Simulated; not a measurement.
Working through an equation of state with a fit of Li₂HfO₃, space group C2/m

Program: an electronic-structure code, Python API.

Notebook, run cell by cell (the value of a cell's last expression is shown):

In [1]:
```python
import dft as az
from ase.eos import EquationOfState
from ase.units import GPa
import numpy as np
```

In [2]:
```python
FILLING = "Fixed"
CUTOFF_EV = 500
KGRID = (6, 6, 6)
```

In [3]:
```python
VECTORS = np.array([
    [4.820645, -2.096374, 0.0],
    [4.820645, 2.096374, 0.0],
    [-0.069177, 0.0, 3.207207],
])
SITES = [
    ("Li", [0.656688, 0.656688, 0.507192]),
    ("Li", [0.343312, 0.343312, 0.492808]),
    ("Hf", [0.0, 0.0, 0.0]),
    ("O", [0.859758, 0.859758, 0.49067]),
    ("O", [0.5, 0.5, 0.0]),
    ("O", [0.140242, 0.140242, 0.50933]),
]


def build(cell):
    crystal = az.Crystal(lattice=az.Lattice.of(cell))
    for symbol, position in SITES:
        crystal = crystal.atom(symbol, position)
    return crystal
```

In [4]:
```python
# scale the volume, keep shape and fractions
volumes, energies, pressures = [], [], []
for scale in np.linspace(0.94, 1.06, 7):
    cell = VECTORS * scale ** (1 / 3)
    model = (
        build(cell).calculation()
        .occupations(FILLING)
        .functional(az.Functional.PBESOL)
        .basis(CUTOFF_EV)
        .kpoints(*KGRID)
        .stress()
    )
    data = model.run(threads=1, pin="off").report
    volumes.append(abs(np.linalg.det(cell)) / len(SITES))
    energies.append(data["free_energy_ev"] / len(SITES))
    pressures.append(np.trace(data["stress_gpa"]) / 3)
    print(f"V = {volumes[-1]:8.4f} A^3/atom  F = {energies[-1]:.5f} eV/atom  P = {pressures[-1]:8.3f} GPa")
```
```text
V =  10.1556 A^3/atom  F = -2949.29903 eV/atom  P =    7.151 GPa
V =  10.3717 A^3/atom  F = -2949.30597 eV/atom  P =    3.210 GPa
V =  10.5878 A^3/atom  F = -2949.30786 eV/atom  P =   -0.334 GPa
V =  10.8039 A^3/atom  F = -2949.30522 eV/atom  P =   -3.521 GPa
V =  11.0200 A^3/atom  F = -2949.29851 eV/atom  P =   -6.388 GPa
V =  11.2360 A^3/atom  F = -2949.28812 eV/atom  P =   -8.966 GPa
V =  11.4521 A^3/atom  F = -2949.27444 eV/atom  P =  -11.284 GPa
```

In [5]:
```python
eos = EquationOfState(volumes, energies, eos="sj")
v0, e0, bulk = eos.fit()
print(f"V0 = {v0:.4f} A^3/atom, E0 = {e0:.5f} eV/atom, B = {bulk / GPa:.1f} GPa")
```
```text
V0 = 10.5664 A^3/atom, E0 = -2949.30788 eV/atom, B = 166.0 GPa
```

A third-order Birch-Murnaghan fit through the 7 points (the script's own form differs a little) has its minimum at 10.57 Å³ an atom, 2.2 % below the typed cell, with a bulk modulus of 166 GPa and dB/dP = 4.2. From that minimum the energy rises by 8.9 meV an atom on the compressed side and 33.4 meV on the expanded side.

Notes:
- Total energies depend on the potentials; only differences at equal settings carry meaning.
- Spin is left out of this run.
- Shape and fractional positions are held along the curve, so the bulk modulus is an upper value where they are free to relax.
- Pressure is positive in compression.
- Spin-orbit coupling, which matters for elements this heavy, is left out.
- The structure comes from a database of computed cells and needn't be a stable or known phase.
- Finished in 93 s on 1 thread of Arm Neoverse V1, on a shared host, peak memory 0.48 GiB.
